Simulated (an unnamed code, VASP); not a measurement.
One calculation of ZnSe (Stilleite), two programs

```
CELL_PARAMETERS angstrom
-0.01770 2.83242 2.83242
2.83242 -0.01770 2.83242
2.81472 2.81472 0.00000
ATOMIC_POSITIONS crystal
Zn 0.99894 0.99894 0.00106
Se 0.25106 0.25106 0.24894
```

Change from the starting cell: shear_xy strain -1.2%.

Alike in both runs: task single point; functional PBE; k mesh 8 × 8 × 8; occupations fermi-dirac, width 0.02 eV; no spin polarisation.

|  | VASP | unnamed code |
| --- | --- | --- |
| version | VASP 6.6.1 | unnamed code |
| potentials or method | VASP PAW PBE potentials, release 64 (Zn, Se) | plane waves, PAW |
| plane-wave cutoff (eV) | 520 | 420 |
| valence electrons in the cell | 18 | 28 |

The unnamed code gave:

| Item | Value |
| --- | --- |
| gap on the k mesh at the Fermi level (eV) | 1.26 |
| pressure (GPa) | 2.2 |
| largest component of the traceless stress (GPa) | 0.49 |

Task: What did VASP give for the same quantities?

Result: gap on the k mesh at the Fermi level (eV): 1.26; pressure (GPa): 2.4; largest component of the traceless stress (GPa): 0.50.

The two sets of potentials don't hold the same shells in valence.

Cost of the runs:

- unnamed code: 3.1 s of wall time on 4 threads of an Intel Xeon Platinum 8259CL (Skylake/Cascade Lake), started by `dft run input.yaml --threads 4 --pin off --max-ram 5529MiB --backend cpu --events-out ev --progress --plain --runs-dir out`.

Each time is that of a single run on a shared host, so it is rough. A run may also have computed things that aren't shown. The unnamed code was a development build. These times show the scale of the cost.
